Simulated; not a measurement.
# Cu2O (Cuprite) (Pn-3m): convergence with k mesh

Aim: find how far k mesh must go before the results for Cu2O (Cuprite) settle, at PBE+U. This setting moves, with any that are tied to it; all else stays.

All numbers are computed with an electronic-structure code; they aren't measurements. Logs are shortened: lines on timing, memory, paths and dates and some standing lists are left out, and cuts for length are marked.

### Step 1. The crystal as given

The structure is cubic, space group Pn-3m (No. 224). Conventional cell: a = 4.260 Å, b = 4.260 Å, c = 4.260 Å, α = 90.00°, β = 90.00°, γ = 90.00°. Cu (site symmetry -3m) is surrounded by 2 O at 1.84 Å. O (site symmetry -43m) has 4 Cu at 1.84 Å as nearest neighbours.

### Step 2. With k mesh 2 × 2 × 2

The input, input.yaml:

```yaml
crystal:
  lattice:
    - [4.26, 0.0, 0.0]
    - [0.0, 4.26, 0.0]
    - [0.0, 0.0, 4.26]
  atoms:
    - { symbol: Cu, position: [0.75, 0.25, 0.75] }
    - { symbol: Cu, position: [0.75, 0.75, 0.25] }
    - { symbol: Cu, position: [0.25, 0.75, 0.75] }
    - { symbol: Cu, position: [0.25, 0.25, 0.25] }
    - { symbol: O, position: [0.5, 0.5, 0.5] }
    - { symbol: O, position: [0.0, 0.0, 0.0] }
hamiltonian:
  xc: pbe
  pseudopotentials: { kind: nc, accuracy: standard }
  hubbard: { sites: [{ species: Cu, l: d, u_eff: 5.0 }] }
kpoints:
  mp_grid: { grid: [2, 2, 2] }
scf:
  occupations: { method: methfessel_paxton, width: 0.1 }
output:
  forces: true
  stress: true
  eigenvalues: true
```

Potentials or basis: PseudoDojo standard (PBE files).

On the command line:

```bash
dft run input.yaml --threads 2 --pin off --max-ram 5632MiB --backend cpu --events-out ev --progress --plain --runs-dir out
```

Wall time 11 s (2 threads of Intel Xeon at 2.50GHz (Skylake/Cascade Lake), shared host); peak memory 0.55 GiB.

Results:

- Free energy: -21533.2792 eV
- Pressure: 8.2 GPa
- Band gap on the k mesh: 0.84 eV, direct

### Step 3. With k mesh 3 × 3 × 3

Edit input.yaml of step 2 so:

```diff
@@ -17,3 +17,3 @@
 kpoints:
-  mp_grid: { grid: [2, 2, 2] }
+  mp_grid: { grid: [3, 3, 3] }
 scf:
```

Potentials or basis: PseudoDojo standard (PBE files).

On the command line:

```bash
dft run input.yaml --threads 2 --pin off --max-ram 5632MiB --backend cpu --events-out ev --progress --plain --runs-dir out
```

It took 12 s on 2 threads of Intel Xeon at 2.50GHz (Skylake/Cascade Lake), shared host; peak memory 0.56 GiB.

What came out:

- Free energy: -21533.6002 eV
- Pressure: 6.7 GPa
- Band gap on the k mesh: 0.84 eV, direct

### Step 4. With k mesh 4 × 4 × 4

Edit input.yaml of step 3 so:

```diff
@@ -17,3 +17,3 @@
 kpoints:
-  mp_grid: { grid: [3, 3, 3] }
+  mp_grid: { grid: [4, 4, 4] }
 scf:
```

On the command line:

```bash
dft run input.yaml --threads 2 --pin off --max-ram 5632MiB --backend cpu --events-out ev --progress --plain --runs-dir out
```

It took 20 s on 2 threads of Intel Xeon at 2.50GHz (Skylake/Cascade Lake), shared host; peak memory 0.64 GiB.

Results:

- Free energy: -21533.6179 eV
- Pressure: 6.5 GPa
- Band gap on the k mesh: 0.84 eV, direct

### Step 5. With k mesh 5 × 5 × 5

Edit input.yaml of step 4 so:

```diff
@@ -17,3 +17,3 @@
 kpoints:
-  mp_grid: { grid: [4, 4, 4] }
+  mp_grid: { grid: [5, 5, 5] }
 scf:
```

On the command line:

```bash
dft run input.yaml --threads 2 --pin off --max-ram 5632MiB --backend cpu --events-out ev --progress --plain --runs-dir out
```

Wall time 18 s (2 threads of Intel Xeon at 2.50GHz (Skylake/Cascade Lake), shared host); peak memory 0.64 GiB.

Results:

```
Free energy            : -21533.6231 eV
Pressure               : 6.5 GPa
Band gap on the k mesh : 0.84 eV, direct
```

### Step 6. With k mesh 6 × 6 × 6

Edit input.yaml of step 5 so:

```diff
@@ -17,3 +17,3 @@
 kpoints:
-  mp_grid: { grid: [5, 5, 5] }
+  mp_grid: { grid: [6, 6, 6] }
 scf:
```

Potentials or basis: PseudoDojo standard (PBE files).

On the command line:

```bash
dft run input.yaml --threads 2 --pin off --max-ram 5632MiB --backend cpu --events-out ev --progress --plain --runs-dir out
```

It took 28 s on 2 threads of Intel Xeon at 2.50GHz (Skylake/Cascade Lake), shared host; peak memory 0.83 GiB.

It converged, with:

- Free energy: -21533.6240 eV
- Pressure: 6.5 GPa
- Band gap on the k mesh: 0.84 eV, direct

### Step 7. With k mesh 7 × 7 × 7

Edit input.yaml of step 6 so:

```diff
@@ -17,3 +17,3 @@
 kpoints:
-  mp_grid: { grid: [6, 6, 6] }
+  mp_grid: { grid: [7, 7, 7] }
 scf:
```

On the command line:

```bash
dft run input.yaml --threads 2 --pin off --max-ram 5632MiB --backend cpu --events-out ev --progress --plain --runs-dir out
```

Run time: 31 s. Hardware: 2 threads of Intel Xeon at 2.50GHz (Skylake/Cascade Lake), shared host; peak memory 0.83 GiB.

It converged, with:

```
Free energy            : -21533.6243 eV
Pressure               : 6.5 GPa
Band gap on the k mesh : 0.84 eV, direct
```

### Step 8. With k mesh 9 × 9 × 9

Edit input.yaml of step 7 so:

```diff
@@ -17,3 +17,3 @@
 kpoints:
-  mp_grid: { grid: [7, 7, 7] }
+  mp_grid: { grid: [9, 9, 9] }
 scf:
```

On the command line:

```bash
dft run input.yaml --threads 2 --pin off --max-ram 5632MiB --backend cpu --events-out ev --progress --plain --runs-dir out
```

Run time: 48 s. Hardware: 2 threads of Intel Xeon at 2.50GHz (Skylake/Cascade Lake), shared host; peak memory 1.1 GiB.

Results (log left out):

- Free energy: -21533.6245 eV
- Pressure: 6.5 GPa
- Band gap on the k mesh: 0.84 eV, direct

### Step 9. With k mesh 10 × 10 × 10

Edit input.yaml of step 8 so:

```diff
@@ -17,3 +17,3 @@
 kpoints:
-  mp_grid: { grid: [9, 9, 9] }
+  mp_grid: { grid: [10, 10, 10] }
 scf:
```

Potentials or basis: PseudoDojo standard (PBE files).

On the command line:

```bash
dft run input.yaml --threads 2 --pin off --max-ram 5632MiB --backend cpu --events-out ev --progress --plain --runs-dir out
```

The log of the run:

```text
Warning: RAYON_NUM_THREADS=2 ignored (pool sized by the plan → 2); use --threads N
Engine: dft, x86_64-unknown-linux-gnu
Pseudopotentials: kind: nc
Pseudopotential: Cu, nc, valence charge 19, recommended cutoff 1251.723767 eV (normal), Cu.nc.paw (PseudoDojo's, or run here from an input of PseudoDojo's; its table is named by hamiltonian.pseudopotentials.accuracy)
Pseudopotential: O, nc, valence charge 6, recommended cutoff 1142.878222 eV (normal), O.nc.paw (PseudoDojo's, or run here from an input of PseudoDojo's; its table is named by hamiltonian.pseudopotentials.accuracy)
Functional definition: PBE
  parameter kappa = 0.804
  parameter beta = 0.06672455060314922
  exchange = pbe_x(kappa = kappa, mu = beta*pi^2/3)
  correlation = pbe_c(beta = beta)
Crystal: 6 atoms, lattice volume = 77.309 Å³
Basis set: ecut = 1251.723767 eV, 7809 PW (Γ), exchange–correlation on 100×100×100 points (8 copies of the dense FFT grid, shifted against one another)
Bands: 53, of which v1, the nominal top of the filled ones, is band 44 counted from 1 (43 counted from 0)
Symmetry: 48 space group operations
Space group: Pn-3m (ITA 224), of the structure as read, at distance tolerance 4.3e-5 Å
k-points: 56 of 1000
Non-local potential: Cu, projectors of the file, l = 0: 2, l = 1: 2, l = 2: 2
Non-local potential: O, projectors of the file, l = 0: 2, l = 1: 2, l = 2: 1
Initial density: superposition of atomic densities (chi_scale 0.1, normalization cell, long waves of neutral atoms under a Hubbard term (reshape's long-wave potential 0.00 eV rms, cloud 1.98 Å wide))
Initial wavefunctions: pseudopotential atomic-orbital guess
Functional: x = pbe(κ = 0.804, μ = 0.2195149727645171), c = pbe(β = 0.06672455060314922)
iter 1 solved again at ethr=2.41e-3 eV; its pass at ethr=3.10e-3 eV (dr2=2.12e0 eV) is discarded
SCF iter   1: F=—  HF=-21533.891756 eV  |F-HF|=—  |Δ(HF+E_count)|=         —  Δρ=7.97e-2  dr2=2.17e0  ethr=2.41e-3  ⟨swp⟩=1.4  Hψ=13341  notcnv=0
preconditioner: auto → Resta (q_TF=auto, 2.788 Å⁻¹)  ε∞=8.7  [insulator: Δε(μ)=0.786 eV  Ē_g=11.399 eV  σ=0.100 eV  W_gap=1.00  n_scr=26 (ndim 8)  ℏωp=31.6 eV  f_vac=0.003  D(μ)=-0.00/eV (n_scr^D=0)  ε∞_Penn≈8.7]
SCF iter   2: F=—  HF=-21533.584543 eV  |F-HF|=—  |Δ(HF+E_count)|=   3.07e-1  S|Δr|=    0.00e0  Δρ=3.38e-2  dr2=1.77e-1  ethr=2.41e-3  ⟨swp⟩=2.6  Hψ=5137  notcnv=0
SCF iter   3: F=—  HF=-21533.613807 eV  |F-HF|=—  |Δ(HF+E_count)|=   2.93e-2  S|Δr|=    0.00e0  Δρ=1.65e-2  dr2=3.96e-2  ethr=2.01e-4  ⟨swp⟩=2.6  Hψ=4994  notcnv=0  defer=2
SCF iter   4: F=—  HF=-21533.626281 eV  |F-HF|=—  |Δ(HF+E_count)|=   1.25e-2  S|Δr|=    0.00e0  Δρ=2.70e-3  dr2=4.15e-3  ethr=4.50e-5  ⟨swp⟩=2.1  Hψ=5050  notcnv=0  defer=2
SCF iter   5: F=—  HF=-21533.625931 eV  |F-HF|=—  |Δ(HF+E_count)|=   3.49e-4  S|Δr|=    0.00e0  Δρ=1.13e-3  dr2=6.74e-4  ethr=4.71e-6  ⟨swp⟩=2.4  Hψ=4786  notcnv=0  defer=2
SCF iter   6: F=—  HF=-21533.626230 eV  |F-HF|=—  |Δ(HF+E_count)|=   2.99e-4  S|Δr|=    0.00e0  Δρ=2.54e-4  dr2=2.87e-5  ethr=7.66e-7  ⟨swp⟩=2.1  Hψ=3902  notcnv=0  defer=2
SCF iter   7: F=—  HF=-21533.624466 eV  |F-HF|=—  |Δ(HF+E_count)|=   1.76e-3  S|Δr|=    0.00e0  Δρ=5.53e-5  dr2=1.56e-6  ethr=3.26e-8  ⟨swp⟩=2.2  Hψ=4557  notcnv=0  defer=2
SCF iter   8: F=-21533.624467 eV  HF=-21533.624467 eV  |F-HF|=5.15e-8  |Δ(HF+E_count)|=   1.29e-6  S|Δr|=    0.00e0  Δρ=1.04e-5  dr2=5.19e-8  ethr=1.14e-10  ⟨swp⟩=8.2  Hψ=14072  notcnv=0
SCF 1 converged in 8 iterations: F = -21533.624467 eV  dr2 = 5.19e-8
SCF converged after 8 iterations
Stability not checked: this state was not tested for a lower state beside it, because cold or Methfessel-Paxton smearing, or corrected tetrahedra, fill the levels in a way that the test cannot read (fill_not_monotonic; see scf.lower_state_search)
Free energy (F): -21533.624467 eV
Harris-Foulkes:  -21533.624467 eV  (|F-HF|=5.15e-8)
Internal energy: -21533.624467 eV  (E = F + TS)
E sigma→0 (E₀):  -21533.624467 eV
Fermi energy:    10.896281 eV
Step filling:    the computed levels leave a gap of 0.8405 eV = 8.4 smearing widths at the electron count; against every level under it full and every level over it empty, smearing changes F+E_penalty+E_count by +2.34e-9 meV and its σ→0 estimate by -1.92e-8 meV
--- Per-component energies (eV) ---
  E_band       = -1850.695948
  E_kinetic    = 10124.087930
  E_local      = -20482.908108  (includes V_loc(G=0)·N_el)
  E_nonlocal   = -3799.246430
  E_hartree    = 7641.890922
  E_xc         = -2769.470515
  E_vxc        = -2883.500668  (∫ρ·V_xc dr)
  E_hubbard    = 2.280885  (on-site DFT+U / exact-exchange correction)
  E_vhub       = -92.912691  (the Hubbard potential's part of the band-sum identity)
  E_ewald      = -12250.259150
  E_smearing   = 0.000000  (= −TS)
  E_closure    = 0.000000  (closes the sum)
  Σ components = -21533.624467   (vs F -21533.624467, Δ=0.00e0)
--- Forces (eV/Å), atoms counted from 1 ---
  atom   1  Cu     0.00000000    -0.00000000     0.00000000
  atom   2  Cu     0.00000000    -0.00000000    -0.00000000
  atom   3  Cu     0.00000000    -0.00000000    -0.00000000
  atom   4  Cu     0.00000000    -0.00000000     0.00000000
  atom   5  O     -0.00000000    -0.00000000     0.00000000
  atom   6  O     -0.00000000    -0.00000000     0.00000000
  max |Σ_I F_I| component: 1.39e-17 eV/Å
--- Stress (GPa, compression-positive) ---
        6.467551      -0.000000       0.000000
       -0.000000       6.467551       0.000000
        0.000000       0.000000       6.467551
  P = ⅓ Tr σ = 6.4676 GPa (64.676 kbar)
--- Band table (eV; the first three rows and the last of 56) ---
  k-point 0: bands = ["-100.0585", "-100.0580", "-100.0580", "-100.0580", "-57.6030", "-57.5885", "-57.5885", "-57.5885", "-57.4587", "-57.4587", "-57.4509", "-57.4509", "-57.4509", "-57.4473", "-57.4473", "-57.4473", "-8.9406", "-8.0437", "3.3822", "3.3822", "3.3822", "5.8599", "6.3276", "6.3276", "6.5167", "6.5167", "6.5167", "6.6436", "6.6436", "6.6436", "7.4127", "7.4127", "7.6204", "7.6204", "7.6204", "7.6919", "7.6919", "7.6919", "7.8821", "7.8821", "7.8821", "10.4671", "10.4671", "10.4671", "11.3075", "12.6088", "12.6088", "19.3078", "19.3078", "19.3078", "20.6956", "20.6956", "20.6956"]
  k-point 1: bands = ["-100.0584", "-100.0580", "-100.0579", "-100.0579", "-57.6026", "-57.5888", "-57.5885", "-57.5885", "-57.4586", "-57.4585", "-57.4511", "-57.4508", "-57.4508", "-57.4476", "-57.4474", "-57.4474", "-8.9200", "-8.0676", "3.4249", "3.4249", "3.4263", "5.8244", "6.1560", "6.1815", "6.1815", "6.3462", "6.6536", "6.6824", "6.8509", "6.8509", "7.4202", "7.4296", "7.6030", "7.6488", "7.6488", "7.6693", "7.7891", "7.7891", "7.8175", "7.8802", "7.8802", "10.1146", "10.4403", "10.4403", "11.4208", "12.7706", "12.9610", "19.0764", "19.2604", "19.2604", "20.1261", "20.4542", "20.4542"]
  k-point 2: bands = ["-100.0583", "-100.0580", "-100.0577", "-100.0577", "-57.6017", "-57.5899", "-57.5885", "-57.5885", "-57.4582", "-57.4577", "-57.4517", "-57.4507", "-57.4507", "-57.4485", "-57.4476", "-57.4476", "-8.8598", "-8.1361", "3.5503", "3.5503", "3.5556", "5.5476", "5.7381", "5.7381", "6.1754", "6.4028", "6.6805", "6.8411", "6.9980", "6.9980", "7.4421", "7.4710", "7.5410", "7.5547", "7.6336", "7.6336", "7.7199", "7.8314", "7.8314", "8.1324", "8.1324", "9.4391", "10.3623", "10.3623", "11.7403", "13.2201", "13.5580", "18.7765", "19.0151", "19.1366", "19.1366", "19.9642", "19.9642"]
  k-point 55: bands = ["-100.0599", "-100.0599", "-100.0599", "-100.0595", "-57.6035", "-57.5884", "-57.5884", "-57.5884", "-57.4579", "-57.4579", "-57.4579", "-57.4478", "-57.4478", "-57.4476", "-57.4476", "-57.4476", "-8.8121", "-8.1216", "3.5729", "3.5729", "3.5729", "5.6407", "5.6407", "5.6407", "6.4477", "6.4477", "6.4477", "6.8788", "6.8788", "7.1050", "7.1050", "7.1050", "7.5858", "7.5858", "7.5858", "7.7033", "7.7033", "7.7033", "7.8240", "7.8240", "9.2269", "9.7633", "9.7633", "9.7633", "13.7985", "13.7985", "13.7985", "16.1726", "16.1726", "16.1726", "18.4429", "19.1053", "25.3296"]
Occupation matrices written to <dir>
```

It took 78 s on 2 threads of Intel Xeon at 2.50GHz (Skylake/Cascade Lake), shared host; peak memory 1.5 GiB.

Results:

```yaml
Free_energy: -21533.6245 eV
Pressure: 6.5 GPa
Band_gap_on_the_k_mesh: 0.84 eV, direct
```

### Step 10. Result

```tsv
k mesh	energy less the tightest run, at zero smearing (meV/atom)	pressure (GPa)	SCF cycles	CPU time (s)	peak memory (GiB)
2 × 2 × 2	57.55	8.18	8	9.2	0.55
3 × 3 × 3	4.05	6.67	8	10	0.56
4 × 4 × 4	1.09	6.55	8	21	0.64
5 × 5 × 5	0.23	6.49	8	21	0.64
6 × 6 × 6	0.08	6.48	8	40	0.83
7 × 7 × 7	0.02	6.47	8	40	0.83
9 × 9 × 9	0.00	6.47	8	69	1.1
10 × 10 × 10	0.00	6.47	8	110	1.5
```

Against the tightest run, the energy stays within 1 meV/atom from 5 × 5 × 5 on; the pressure stays within 0.1 GPa from 4 × 4 × 4 on. Meshes of other sizes hit other points, so gaps and Fermi surfaces needn't settle smoothly. The tightest run that finished is the yardstick and may itself not be fully converged.
